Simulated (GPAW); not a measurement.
Write an ASE script for GPAW 26.7.0 that does the following.

| Item | Value |
| --- | --- |
| Task | electron localisation function |
| Functional | r2SCAN |
| Potentials or basis | GPAW PAW data sets (gpaw-data 1.2.1) |
| Cutoff | 800 eV |
| Basis | pw |
| k mesh | 7 × 7 × 7 |
| Occupations | fermi-dirac, width 0.05 eV |
| Spin | no spin polarisation |
| Maxiter | 150 |

The structure of ScF3 lies in ScF3.cif:

```cif
data_ScF3
_cell_length_a 4.01245000
_cell_length_b 4.01245000
_cell_length_c 4.01245000
_cell_angle_alpha 90.00000000
_cell_angle_beta 90.00000000
_cell_angle_gamma 90.00000000
_space_group_name_H-M_alt 'P1'
_space_group_name_Hall 'P 1'
_space_group_IT_number 1
loop_
_space_group_symop_operation_xyz
'x,y,z'
loop_
_atom_site_label
_atom_site_type_symbol
_atom_site_symmetry_multiplicity
_atom_site_Wyckoff_symbol
_atom_site_fract_x
_atom_site_fract_y
_atom_site_fract_z
_atom_site_occupancy
Sc1 Sc 1 a 0.0000000000 0.0000000000 0.0000000000 1
F1 F 1 a 0.0000000000 0.0000000000 0.5000000000 1
F2 F 1 a 0.0000000000 0.5000000000 0.0000000000 1
F3 F 1 a 0.5000000000 0.0000000000 0.0000000000 1
```

The input as run:

run.py

```python
from ase.dft.bandgap import bandgap
from ase.io import read, write
from ase.units import Bohr, GPa
from gpaw import GPAW, PW
from gpaw.elf import elf_from_dft_calculation

atoms = read('ScF3.cif')

calc = GPAW(mode=PW(800),
            xc='MGGA_X_R2SCAN+MGGA_C_R2SCAN',
            kpts={'size': (7, 7, 7), 'gamma': True},
            occupations={'name': 'fermi-dirac', 'width': 0.05},
            nbands=30,
            convergence={'density': 1e-05, 'energy': 1e-05},
            maxiter=150,
            txt='gpaw.txt')
atoms.calc = calc
energy = atoms.get_potential_energy()
forces = atoms.get_forces()
stress = atoms.get_stress()
calc.write('gs.gpw')
write('result.traj', atoms)
print(f'Energy: {energy:.6f} eV')
print('Forces (eV/A):')
print(forces.round(4))
print('Stress (GPa):', (stress / GPa).round(3))
print('Fermi level:', round(calc.get_fermi_level(), 4), 'eV')
print(f'Gap: {bandgap(calc)[0]:.4f} eV, direct: {bandgap(calc, direct=True)[0]:.4f} eV')

# fields on the real-space grid
write('density.cube', atoms, data=calc.get_pseudo_density() * Bohr**3)
write('potential.cube', atoms, data=calc.get_electrostatic_potential())
write('elf.cube', atoms, data=elf_from_dft_calculation(calc).data)
```

Potentials or basis: GPAW PAW data sets (gpaw-data 1.2.1), pw.

Run with:

```bash
$ OMP_NUM_THREADS=1 python run.py
```

Results of the run:

- Pressure: -0.2 GPa
- Band gap on the k mesh: 7.09 eV, indirect (least direct gap 7.59 eV)

Caveat: the PAW data sets were made with another functional, which shifts forces and pressure a little; an odd mesh through Γ misses points on the zone boundary, where band edges often lie.

Wall time 2 min on 1 thread of Arm Neoverse V1, on a shared host, peak memory 0.3 GiB.
